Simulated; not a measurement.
# BaFeO3

Level of theory: DFT, PBE+U (U_eff = 4 eV on Fe 3d), scalar-relativistic, collinear spin; plane waves to 420 eV with PAW datasets, Γ-centred 6×6×6 mesh, 0.05 eV Gaussian smearing; PAW files: the program's generated set soft_2.

```xyz
5
Lattice="4.0007 0.0000 0.0000 0.0000 4.0007 0.0000 0.0000 0.0000 4.0007" Properties=species:S:1:pos:R:3 pbc="T T T"
Ba    0.0000    0.0000    0.0000
Fe    2.0004    2.0004    2.0004
O     2.0004    2.0004    0.0000
O     0.0000    2.0004    2.0004
O     2.0004    0.0000    2.0004
```

The chain of runs began from a cell as deposited in COD, expanded in volume. Of that entry: the entry's cell lengths or inner coordinates differ somewhat from later room-temperature determinations.

Magnetic state: ferromagnetic, site spin moments Fe 3.55; O 0.06 μB.

The run above is the reference. The same cell was run again with other input settings; several of them aren't fit for production, so the rows show the settings' effect and aren't properties of the material.

```tsv
keys changed	outcome	ΔE (meV/atom)	P (GPa)	gap on the mesh (eV)	cell moment (μB)	largest force component (eV/Å)	SCF iterations	rough core-seconds	new warnings
none (reference)	converged	0.0	0.0	metal	4.08	0.000	–	–	–
basis.ecutwfc: 420 → "800 eV"; basis.ecutrho_ratio: 4 → 12	converged	-5.0	0.0	metal	4.08	0.000	14	10	–
basis.ecutwfc: 420 → "450 eV"	converged	-2.9	0.0	metal	4.08	0.000	13	4	–
kpoints.mp_grid.grid: [6, 6, 6] → [3, 3, 3]; hamiltonian.xc: "pbe" → "revpbe"	converged	–	2.9	metal	4.00	0.000	13	2	–
kpoints.mp_grid.shift: [0.5, 0.5, 0.5]; hamiltonian.hubbard: {"sites": [{"species": "Fe", "l": "d", "u_eff": 4.0}]} → {"sites": [{"species": "Fe", "l": "d", "u_eff": 1.0}], "double_counting": "fll"}	converged	–	-3.1	metal	3.93	0.000	20	10	–
scf.eigensolver.kind: "davidson"; kpoints.mp_grid.shift: [0.5, 0.5, 0.5]	converged	-0.7	-0.1	metal	4.00	0.000	15	3	–
hamiltonian.xc: "pbe" → "revpbe"; kpoints.mp_grid.grid: [6, 6, 6] → [4, 4, 4]	converged	–	3.6	metal	4.00	0.000	13	2.6	–
crystal.symmetry: {"detect": false}	converged	0.0	0.0	metal	4.08	0.000	14	23	–
scf.mixing.preconditioner: "ldos"	converged	0.0	0.0	metal	4.08	0.000	14	4	–
```

ΔE is the energy with the smearing extrapolated to zero. It is left out where the change alters the Hamiltonian or the spin treatment. The varied runs start from atomic densities (corrected by the program's trained start where that serves), with the default search for lower states unless a row changes it, while the reference went on from a saved state, so a magnet may end in another state whatever the setting.

**Question.** What happens with these changes: hamiltonian.xc: "pbe" → "lda"; hamiltonian.dispersion: "d4"; scf.occupations.method: "gaussian" → "cold"; scf.occupations.width: 0.05 → 0.15?

**Answer.** outcome converged, P (GPa) -14.2, gap on the mesh (eV) metal, cell moment (μB) 4.08, largest force component (eV/Å) 0.000, SCF iterations 21, rough core-seconds 5, new warnings dispersion damping borrowed.

The pair part of a dispersion correction pulls inward (a three-body part mostly pushes out), and in metals and ionic crystals with large ions it often overbinds.

Of the reference: With a Hubbard U or exact exchange the result depends on the state in which the open shell ends, and a lower one can't be excluded. No spin–orbit coupling, a notable omission for heavy elements. Site moments are of spin, integrated over atomic spheres. Only parallel moments were tried, so the real magnetic order may be another.

Hardware used for the timed runs behind this: 4 threads of AMD EPYC 9R45 (Zen 5). The hosts were shared with other jobs. The program was a development build.
